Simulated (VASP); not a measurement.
# Assorted systems: deformation potentials

PBE, deformation potentials by finite strains, VASP 6.6.1. Variation: tetragonal, trigonal, optical deformation; Step (strain; for the hydrostatic kind the relative change of volume): 0.01; Strains: tetragonal, trigonal, optical. Cutoff, mesh and other numerical settings are chosen for each system.

| System | Space group | Valence deformation potential b (eV) | Valence deformation potential d (eV) | Optical deformation potential d0 (eV) |
|---|---|---|---|---|
| C | Fd-3m | -5.01 | -1.49 | 63.0 |
| AlN | F-43m | -1.39 | -4.76 | 13.4 |
| Si | Fd-3m | -2.33 | -5.06 | 30.2 |
| SiC | F-43m | -2.25 | -5.43 | 24.0 |
| GaAs | F-43m | -1.84 | -3.47 | 19.6 |
| BeTe | F-43m | -1.77 | -4.29 | 19.3 |

Limits: noted for C, Si: edges are followed at points of the search mesh, which may miss the true minimum; spin-orbit coupling is left out, which matters most with heavy elements; noted for BeTe: the relaxation made the cell 7 % larger than the one given.

## Input for Si (Fd-3m)

INCAR.step1:
```
PREC = Accurate
ENCUT = 320
EDIFF = 1E-8
LREAL = False
LASPH = True
LWAVE = False
LCHARG = False
ALGO = Normal
NELM = 100
ISMEAR = 0
SIGMA = 0.01
EFERMI = MIDGAP
GGA = PE
IBRION = 2
ISIF = 3
NSW = 60
EDIFFG = -0.001
```

INCAR.step2, as INCAR.step1 but for:
```
- IBRION = 2
- ISIF = 3
- NSW = 60
- EDIFFG = -0.001
+ ISYM = 0
+ NBANDS = 12
```

INCAR.step3, as INCAR.step2 but for:
```
- ISYM = 0
+ ICORELEVEL = 1
```

INCAR.step5, as INCAR.step3 but for:
```
- ICORELEVEL = 1
- NBANDS = 12
+ IBRION = 2
+ ISIF = 2
+ NSW = 40
+ EDIFFG = -0.001
```

KPOINTS.step1:
```
k-points
0
Gamma
  10 10 10
```

KPOINTS.step3:
```
k-points
0
Gamma
  7 7 7
```

KPOINTS_OPT:
```
Gamma, valence top, conduction bottom
5
Reciprocal
 0.0000000000  0.0000000000  0.0000000000 1
 0.0000000000  0.0000000000  0.0000000000 1
 0.4000000000  0.4000000000  0.0000000000 1
 0.0000000000  0.4000000000  0.4000000000 1
 0.4000000000  0.0000000000  0.4000000000 1
```

POSCAR.step1:
```
Si
1.0
    0.0000000000      2.7218511865      2.7218511865
    2.7218511865      0.0000000000      2.7218511865
    2.7218511865      2.7218511865      0.0000000000
Si
2
Direct
    0.5000000000      0.5000000000      0.5000000000
    0.7500000000      0.7500000000      0.7500000000
```

POSCAR.step2:
```
Si
 1.0000000000000000
     0.0000000000000000    2.7333846027076958    2.7333846027076958
     2.7333846027076958    0.0000000000000000    2.7333846027076958
     2.7333846027076958    2.7333846027076958   -0.0000000000000000
 Si
   2
Direct
  0.5000000000000000  0.5000000000000000  0.5000000000000000
  0.7500000000000000  0.7500000000000000  0.7500000000000000
```

POSCAR.step3:
```
Si
 1.0000000000000000
     0.0000000000000000    2.7424958847167216    2.7151620386896442
     2.7424958847167216    0.0000000000000000    2.7151620386896442
     2.7424958847167216    2.7424958847167216    0.0000000000000000
 Si
   2
Direct
  0.5000000000000000  0.5000000000000000  0.5000000000000000
  0.7499999999999998  0.7499999999999998  0.7500000000000003
```

POSCAR.step4:
```
Si
 1.0000000000000000
     0.0000000000000000    2.7242733206986700    2.7516071667257469
     2.7242733206986700    0.0000000000000000    2.7516071667257469
     2.7242733206986700    2.7242733206986700    0.0000000000000000
 Si
   2
Direct
  0.5000000000000000  0.4999999999999999  0.5000000000000000
  0.7499999999999999  0.7499999999999999  0.7500000000000002
```

POSCAR.step5:
```
Si
 1.0000000000000000
    -0.0546676920541539    2.7060507566806189    2.7060507566806189
     2.7060507566806189   -0.0546676920541539    2.7060507566806189
     2.7060507566806189    2.7060507566806189   -0.0546676920541539
 Si
   2
Direct
  0.5000000000000000  0.5000000000000000  0.5000000000000000
  0.7499999999999998  0.7500000000000000  0.7500000000000000
```

POSCAR.step6:
```
Si
   1.00000000000000
    -0.0546676920541539    2.7060507566806189    2.7060507566806189
     2.7060507566806189   -0.0546676920541539    2.7060507566806189
     2.7060507566806189    2.7060507566806189   -0.0546676920541539
  Si
     2
Direct
     0.4986629505390263    0.4986629505390263    0.4986629505390263
     0.7513370494609738    0.7513370494609738    0.7513370494609738
```

POSCAR.step7:
```
Si
 1.0000000000000000
     0.0546676920541539    2.7607184487347727    2.7607184487347727
     2.7607184487347727    0.0546676920541539    2.7607184487347727
     2.7607184487347727    2.7607184487347727    0.0546676920541539
 Si
   2
Direct
  0.5000000000000001  0.4999999999999999  0.4999999999999999
  0.7499999999999998  0.7499999999999999  0.7500000000000001
```

POSCAR.step8:
```
Si
   1.00000000000000
     0.0546676920541539    2.7607184487347727    2.7607184487347727
     2.7607184487347727    0.0546676920541539    2.7607184487347727
     2.7607184487347727    2.7607184487347727    0.0546676920541539
  Si
     2
Direct
     0.5011837971564465    0.5011837971564465    0.5011837971564465
     0.7488162028435535    0.7488162028435535    0.7488162028435535
```

POSCAR.step9:
```
Si
 1.0000000000000000
     0.0000000000000000    2.7333846027076958    2.7333846027076958
     2.7333846027076958    0.0000000000000000    2.7333846027076958
     2.7333846027076958    2.7333846027076958   -0.0000000000000000
 Si
   2
Direct
  0.5010561087316759  0.5010561087316759  0.5010561087316759
  0.7489438912683238  0.7489438912683238  0.7489438912683241
```

POSCAR.step10:
```
Si
 1.0000000000000000
     0.0000000000000000    2.7333846027076958    2.7333846027076958
     2.7333846027076958    0.0000000000000000    2.7333846027076958
     2.7333846027076958    2.7333846027076958   -0.0000000000000000
 Si
   2
Direct
  0.4989438912683241  0.4989438912683241  0.4989438912683241
  0.7510561087316759  0.7510561087316759  0.7510561087316759
```

Commands (each step's output is kept before the next begins):
```
cat potpaw_PBE.64/Si/POTCAR > POTCAR
cp INCAR.step1 INCAR
cp KPOINTS.step1 KPOINTS
cp POSCAR.step1 POSCAR
mpirun -np 2 vasp_std > vasp.out
cp CONTCAR POSCAR
cp INCAR.step2 INCAR
cp POSCAR.step2 POSCAR
mpirun -np 2 vasp_std > vasp.out
cp INCAR.step3 INCAR
cp KPOINTS.step3 KPOINTS
cp POSCAR.step3 POSCAR
mpirun -np 2 vasp_std > vasp.out
cp POSCAR.step4 POSCAR
mpirun -np 2 vasp_std > vasp.out
cp INCAR.step5 INCAR
cp POSCAR.step5 POSCAR
mpirun -np 2 vasp_std > vasp.out
cp INCAR.step3 INCAR
cp POSCAR.step6 POSCAR
mpirun -np 2 vasp_std > vasp.out
cp INCAR.step5 INCAR
cp POSCAR.step7 POSCAR
mpirun -np 2 vasp_std > vasp.out
cp INCAR.step3 INCAR
cp POSCAR.step8 POSCAR
mpirun -np 2 vasp_std > vasp.out
cp POSCAR.step9 POSCAR
mpirun -np 2 vasp_std > vasp.out
cp POSCAR.step10 POSCAR
mpirun -np 2 vasp_std > vasp.out
```

Cost: 6 timed runs behind this (inputs of 2 atoms) took 78 s to 4 min of wall time each (median 2.7 min), on 2 MPI ranks of various Intel Xeon processors. The hosts were shared with other jobs, which can slow a run.
